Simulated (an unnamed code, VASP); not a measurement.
**ZrH3 in VASP and in the unnamed code**

```
Zr H
1.0
     3.34411    0.00000    0.00000
     0.00000    3.34411    0.00000
     0.00000    0.00000    3.06277
Zr H
1 3
Direct
  0.00000 0.00000 0.00000
  0.00000 0.50000 0.50000
  0.50000 0.00000 0.50000
  0.50000 0.50000 0.00000
```

Alike in both runs: task single point; functional PBEsol; k mesh 12 × 12 × 12; occupations gaussian, width 0.1 eV; no spin polarisation.

|  | VASP | unnamed code |
| --- | --- | --- |
| version | VASP 6.6.1 | unnamed code |
| potentials or method | VASP PAW PBE potentials, release 64 (Zr_sv, H) | scalar-relativistic, plane waves, PAW |
| plane-wave cutoff (eV) | 520 | 420 |
| valence electrons in the cell | 15 | 15 |

VASP gave:

* gap on the k mesh at the Fermi level (eV): none
* pressure (GPa): -15.1
* largest component of the traceless stress (GPa): 11.65

Estimate the unnamed code's values.

gap on the k mesh at the Fermi level (eV): none; pressure (GPa): -15.0; largest component of the traceless stress (GPa): 11.62.

A gap of «none» marks a metal or a gap that the smearing closes.

Caveats: so large a pressure means that the cell lies far from this level's equilibrium, or that cutoff or potentials fall short (VASP); the potentials were made for another functional, which shifts forces and pressure (VASP).

Run times:

|  | VASP | unnamed code |
| --- | --- | --- |
| wall time | not given | 13 s |
| run on | 1 core | 1 thread |
| processor | Intel Xeon Platinum 8375C (Ice Lake) | not recorded |
| launch command | `mpirun -np 1 vasp_std > vasp.out` | `dft run input.yaml --threads 1 --pin off --max-ram 1331MiB --backend cpu --events-out ev --progress --plain --runs-dir out` |

Each run was timed once on a host shared with other jobs, which can slow it. A run may also have computed things that aren't shown. The unnamed code was a development build. These times show the scale of the cost.
